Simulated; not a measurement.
input.yaml

```yaml
crystal:
  lattice:
    - [1.4662373459, 0.8465325263, 4.7658249962]
    - [-1.4662373459, 0.8465325263, 4.7658249962]
    - [0.0, -1.6930650527, 4.7658249962]
  atoms:
    - { symbol: Mg, position: [0.0, 0.0, 0.0] }
    - { symbol: Zn, position: [0.5, 0.5, 0.5] }
    - { symbol: O, position: [0.252913, 0.252913, 0.252913] }
    - { symbol: O, position: [0.747087, 0.747087, 0.747087] }
basis:
  ecutwfc: 420
kpoints:
  mp_grid: { grid: [12, 12, 12] }
hamiltonian:
  xc: pbe
scf:
  occupations: { method: gaussian, width: 0.02 }
output:
  forces: true
  stress: true
  eigenvalues: true
```

Command:
```bash
dft run input.yaml --threads 1 --pin off --max-ram 1331MiB --backend cpu --events-out ev --progress --plain --runs-dir out
```

These are results of DFT PBE, scalar-relativistic, plane waves, PAW, not measurements.

From the run's log, abridged (final results; tables in files aren't shown):

```
SCF 1 converged in 6 iterations: F = -6380.448371 eV  dr2 = 2.30e-9
SCF converged after 6 iterations
Free energy (F): -6380.448371 eV
Harris-Foulkes:  -6380.448371 eV  (|F-HF|=6.66e-9)
Internal energy: -6380.448371 eV  (E = F + TS)
E sigma→0 (E₀):  -6380.448371 eV
Fermi energy:    11.891482 eV
--- Per-component energies (eV) ---
  E_band       = -175.792321
  E_kinetic    = 567.474429
  E_local      = -3208.345333  (includes V_loc(G=0)·N_el)
  E_nonlocal   = 813.477664
  E_hartree    = 1219.955743
  E_xc         = -316.992841
  E_vxc        = -282.341908  (∫ρ·V_xc dr)
  E_paw        = -2442.768569  (= ΣΔE_a)
  E_vpaw       = -505.973380  (= ΣTr[D̂ρ^β])
  E_aug_tail   = 0.004643  (compensation charges beyond the density's cutoff)
  E_ewald      = -3013.254106
  E_smearing   =  0.000000  (= −TS)
--- Forces (eV/Å), atoms counted from 1 ---
  atom   1  Mg     0.00000000     0.00000000     0.00000000
  atom   2  Zn     0.00000000     0.00000000     0.00000000
  atom   3  O      0.00000000     0.00000000     0.02695731
  atom   4  O      0.00000000     0.00000000    -0.02695731
--- Stress (GPa, compression-positive) ---
       21.531462       0.000000       0.000000
        0.000000      21.531462       0.000000
        0.000000       0.000000      21.039049
  P = ⅓ Tr σ = 21.3673 GPa (213.673 kbar)
--- Band table (eV; the first three rows and the last of 189) ---
  k-point 0: bands = ["-62.3533", "-29.1335", "-29.0767", "-29.0767", "-8.1902", "-6.6077", "3.5616", "5.2641", "5.2641", "6.0724", "6.0724", "6.6302", "9.4558", "9.4558", "9.4644", "9.9407", "9.9407", "13.4684", "17.2002", "22.5003", "25.1890"]
  k-point 1: bands = ["-62.3528", "-29.1323", "-29.0821", "-29.0779", "-8.1100", "-6.5889", "3.6781", "5.2362", "5.2911", "6.0335", "6.0512", "6.6177", "8.9710", "9.2274", "9.4108", "9.8996", "9.9358", "13.9509", "17.5832", "22.4110", "24.3888"]
  k-point 2: bands = ["-62.3515", "-29.1292", "-29.0970", "-29.0811", "-7.8822", "-6.5371", "3.9986", "5.1764", "5.3529", "5.8692", "6.0133", "6.5672", "8.1602", "8.5545", "9.2607", "9.8130", "9.8760", "14.9795", "18.5149", "22.1144", "23.0392"]
  k-point 188: bands = ["-62.3533", "-29.1338", "-29.0767", "-29.0767", "-7.4921", "-7.4660", "4.7794", "5.3100", "5.3100", "6.0789", "6.0789", "6.7602", "7.2131", "9.0270", "9.0270", "10.3145", "10.3145", "15.7417", "16.6962", "22.9844", "23.2063"]
```

The run converged.

Timing: the PBE single point behind this (4 atoms in its input) needed 17 s (wall time) on one thread (processor not recorded). The program was a development build.
